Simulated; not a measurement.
Band structure of BePd

```
Be Pd
1.0
     2.81300    0.00000    0.00000
     0.00000    2.81300    0.00000
     0.00000    0.00000    2.81300
Be Pd
1 1
Direct
  0.00000 0.00000 0.00000
  0.50000 0.50000 0.50000
```

Atom numbers follow the list: Be1, Pd2.

The cell is COD entry 9008808, as deposited and not checked against the literature; nothing was relaxed.

Spin polarisation is left out, and whether a magnetic state lies lower isn't shown here.

Theory: DFT, PBE, all-electron LAPW, scalar-relativistic.

Sampling and basis: a Γ-centred 12×12×12 k mesh, Fermi–Dirac smearing of 0.08 eV, basis error target 1 meV/atom, no spin polarisation.

Points in fractions of the reciprocal vectors of this cell: Γ (0, 0, 0), X (0, 0.5, 0), M (0.5, 0.5, 0), R (0.5, 0.5, 0.5). The path joins them by straight lines in the order Γ–X–M–Γ–R–X–R–M; legs that retrace an earlier one aren't tabulated. Energies are in eV from the Fermi level.

Task: List the levels at Γ between -20 and 5 eV.

Result: -9.67, -5.59 (×2), -2.34 (×3).

Task: List the levels at M between -20 and 5 eV.

Result: -6.86, -4.87, -3.35 (×2), -1.86 (×2), -1.30.

Task: List the levels at X between -20 and 5 eV.

Result: -7.01, -5.10, -4.71, -3.88 (×2), -2.20, -0.02.

Task: What is the band gap?

Result: none: bands cross the Fermi level, a metal.

Run time: the run behind this (2 atoms in its input) took 18 s of wall time on one thread (processor not recorded). The command was `dft run input.yaml --threads 1 --pin off --max-ram 2048MiB --backend cpu --events-out ev --progress --plain --runs-dir out`. The program was a development build.
